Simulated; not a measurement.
Crystal: CrB2.

```
CELL_PARAMETERS angstrom
2.97000 0.00000 0.00000
-1.48500 2.57210 0.00000
0.00000 0.00000 3.07000
ATOMIC_POSITIONS crystal
Cr 0.00000 0.00000 0.00000
B 0.66667 0.33333 0.50000
B 0.33333 0.66667 0.50000
```

Alike in all runs: program unnamed; functional PBE; potentials or basis built-in PAW; cutoff 420 eV (not typed: the program's choice for these potentials); k mesh 10 × 10 × 9; occupations fermi-dirac, width 0.05 eV.

Starts and where they ended:

```csv
start,free energy over the lowest (meV/atom),net moment (μB),site or absolute moments (μB),gap
no spin polarisation,26.3,-,-,none (metal or under the smearing width)
"collinear spin, random start of up to 2.77 μB",0.0,1.24,Cr +1.18; B -0.01,none (metal or under the smearing width)
"collinear spin, ferromagnetic start of up to 3 μB",0.0,1.24,Cr +1.18; B -0.01,none (metal or under the smearing width)
```

Allowing spin polarisation gains 26 meV/atom. A still lower state may exist.

Caveats: a cell with one magnetic atom can't hold antiferromagnetic order, which such compounds often take (some runs).

Timing: 3 timed runs behind this (PBE single point; inputs of 3 atoms) needed 0.69 to 3 s of wall time each, on 2 threads of Arm Neoverse V2. Launch command: `dft run input.yaml --threads 2 --pin off --max-ram 5632MiB --backend cpu --events-out ev --progress --plain --runs-dir out`. The hosts were shared with other jobs. The program was a development build.
